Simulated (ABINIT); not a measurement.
Crystal: Li2S.

```xyz
3
Lattice="0.0000 2.8445 2.8445 2.8445 0.0000 2.8445 2.8445 2.8445 0.0000" Properties=species:S:1:pos:R:3 pbc="T T T"
S     0.0000    0.0000    0.0000
Li    4.2668    4.2668    4.2668
Li    1.4223    1.4223    1.4223
```

Program: ABINIT 10.8.3 (patched build). Alike in all runs: task single point; no spin polarisation; cell as given; k mesh 6 × 6 × 6; smearing fermi-dirac 0.05 eV.

**Question.** Order these runs on this cell by their band gap on the k mesh, lowest first.
A. level PBE; potentials or basis PseudoDojo NC SR PBE v0.4.1 standard; cutoff (eV) 816
B. level SCAN; potentials or basis PseudoDojo NC SR PBE v0.5 stringent; cutoff (eV) 1442
C. level LDA; potentials or basis PseudoDojo NC SR LDA v0.4.1 standard; cutoff (eV) 816

**Answer.** C (3.17 eV), A (3.39 eV), B (3.87 eV).

Caveats: a meta-GGA on potentials with a model core is unreliable (some runs).

A k mesh can miss the band edges.

Wall time of the runs with 3 atoms in the input: LDA single point, 8.5 s; PBE single point, 10 s; SCAN single point, 5.4 min. They ran on one thread of Arm Neoverse V2. Launch command: `abinit run.abi > log 2>&1`. This isn't a like-for-like benchmark. The hosts were shared, so the times are rough.
